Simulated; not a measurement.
TePtSe on a mismatched substrate

Theory: DFT PBEsol, scalar-relativistic, plane waves, PAW. Run with 420 eV cutoff, 12×12×8 k-mesh, Gaussian smearing of 0.10 eV, no spin polarisation.

Reference structure (relaxed):

```xyz
3
Lattice="3.9124 0.0000 0.0000 -1.9562 3.3883 0.0000 0.0000 0.0000 4.9472" Properties=species:S:1:pos:R:3 pbc="T T T"
Te    0.0000    0.0000    1.3310
Pt    0.0000    2.2588    4.9001
Se    1.9562    1.1294    3.6633
```

The a-b plane is strained alike in both directions, as on a substrate, while c and the atoms relax within the symmetry that the strain leaves. Stress is positive in compression; energies are free energies at the smearing used, per atom. In a metal the modulus and the response of c depend on the k mesh and the smearing, and in simple metals such as Al they can be off by tens of per cent.

Spin–orbit coupling is left out, which can shift energies with elements as heavy as these.

| strain (%) | c (Å) | σ in plane (GPa) | ΔE (meV/atom) |
| --- | --- | --- | --- |
| -2.0 | 5.0804 | 3.67 | 10.04 |
| +0.0 | 4.9472 | 0.00 | 0.00 |
| +2.0 | 4.8231 | -3.45 | 9.48 |

**Question.** Get the biaxial modulus twice, from the stresses and from the energies of the innermost pair.

**Answer.** From stress: M = −Δσ/Δε = (3.67 − (-3.45)) / 0.040 = 178 GPa. Two in-plane directions each store σε/2, so the energy density is Mε²: M = (mean ΔE)/(V ε²) = 9.76 meV / (21.861 Å³ × 0.020²) × 0.16022 GPa Å³/meV = 179 GPa. The two agree.

**Question.** How does c respond, and up to what thickness can a film with 1 % or 2 % misfit stay coherent on a thick substrate?

**Answer.** c answers with ε_c = −1.30 ε. In an isotropic solid that ratio is 2ν/(1 − ν), so ν = r/(2 + r) = 0.39. A film of thickness h stores Mε²h per area, 17.8 mJ/m² per nm at 1 %. The Matthews–Blakeslee balance for pure edge misfit dislocations, h = b/(8πf(1 + ν)) × (ln(h/b) + 1), with b taken as the in-plane vector a = 3.91 Å, solved by iteration, gives 3.6 nm at f = 1 % and 1.2 nm at 2 %. This is an isotropic estimate in which the moduli cancel; the real Burgers vector, glide system, anisotropy and slow kinetics can shift it by a factor of a few, mostly upward.

Wall times with 3 atoms in the input, where recorded: PBEsol single point, 21 s; PBEsol cell relaxation (2 runs), 4.7 to 4.8 min each. They ran on one thread (processor not recorded). This isn't a like-for-like benchmark. The program was a development build.
